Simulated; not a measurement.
Te2Pt (Moncheite):

```
Pt Te
1.0
     4.01000    0.00000    0.00000
    -2.00500    3.47276    0.00000
     0.00000    0.00000    5.20100
Pt Te
1 2
Direct
  0.00000 0.00000 0.00000
  0.66667 0.33333 0.75000
  0.33333 0.66667 0.25000
```

- Program: an electronic-structure code
- Task: relaxation of cell and atoms
- Functional: BLYP
- Potentials or basis: built-in PAW
- Cutoff: 420 eV (not typed: the program's choice for these potentials)
- k mesh: 8 × 8 × 5
- Occupations: fermi-dirac, width 0.05 eV
- Spin: no spin polarisation

At the start: volume 24.14 Å³/atom.

Question: How do energy, volume and symmetry change on relaxing?

Answer: It ends after 37 steps and the volume is 45.62 Å³/atom (+89.0 %); space group P-3m1 (No. 164, to 0.05 Å).

Step by step:
| step | energy change (eV) | largest force (eV/Å) | volume (Å³) |
| --- | --- | --- | --- |
| 1 | 0.0000 | 1.3886 | 72.43 |
| 2 | -0.3367 | 0.9735 | 83.22 |
| 3 | -0.4543 | 0.1113 | 87.29 |
| 4 | -0.5123 | 0.0452 | 87.25 |
| 5 | -0.5186 | 0.0639 | 88.80 |
| 6 | -0.5212 | 0.0271 | 88.90 |
| 7 | -0.5214 | 0.0005 | 88.77 |
| 8 | -0.5340 | 0.0034 | 88.77 |
| 9 | -0.5440 | 0.0195 | 91.00 |
| 10 | -0.5579 | 0.0342 | 94.37 |
| 11 | -0.5687 | 0.0044 | 97.79 |
| 12 | -0.5707 | 0.0420 | 101.11 |
| 13 | -0.5715 | 0.0056 | 100.52 |
| 14 | -0.5716 | 0.0062 | 100.26 |
| 15 | -0.5810 | 0.0048 | 100.26 |
| 16 | -0.5868 | 0.0154 | 102.24 |
| 17 | -0.5944 | 0.0646 | 106.26 |
| 18 | -0.5996 | 0.0381 | 108.71 |
| 19 | -0.6010 | 0.0650 | 113.07 |
| 20 | -0.6017 | 0.0022 | 112.60 |
| 21 | -0.6018 | 0.0018 | 112.34 |
| 22 | -0.6070 | 0.0006 | 112.34 |
| 23 | -0.6093 | 0.0048 | 114.50 |
| 24 | -0.6125 | 0.0211 | 118.20 |
| 25 | -0.6146 | 0.0176 | 121.80 |
| 26 | -0.6146 | 0.0223 | 125.53 |
| 27 | -0.6146 | 0.0215 | 125.54 |
| 28 | -0.6150 | 0.0010 | 124.68 |
| 29 | -0.6183 | 0.0018 | 124.68 |
| 30 | -0.6192 | 0.0003 | 126.63 |
| 31 | -0.6205 | 0.0145 | 130.30 |
| 32 | -0.6213 | 0.0008 | 133.82 |
| 33 | -0.6209 | 0.0352 | 137.72 |
| 34 | -0.6213 | 0.0157 | 136.64 |
| 35 | -0.6213 | 0.0008 | 136.72 |
| 36 | -0.6213 | 0.0000 | 136.87 |
| 37 | -0.6237 | 0.0005 | 136.87 |

Final structure:
```
Pt Te
1.0
     4.10084    0.00000    0.00000
    -2.05042    3.55143    0.00000
     0.00000    0.00000    9.39782
Pt Te
1 2
Direct
  0.00000 0.00000 0.00000
  0.66667 0.33333 0.84904
  0.33333 0.66667 0.15096
```

Caveat: the volume moved by over 15 %; the plane-wave basis is chosen anew once the cell has moved, so the energies of steps on either side of that aren't comparable; the volume moved by +89 % from the deposited cell, more than functionals usually miss; the PAW data sets come from PBE, with cores solved anew for the run's functional, which leaves a small shift of forces and pressure.

The BLYP cell relaxation behind this (3 atoms in its input) took 50 s of wall time on 2 threads of AMD EPYC 9R14 (Zen 4), with a peak memory of 0.56 GiB. Launch command: `dft run input.yaml --threads 2 --pin off --max-ram 5632MiB --backend cpu --events-out ev --progress --plain --runs-dir out`. The host was shared with other jobs. The program was a development build.
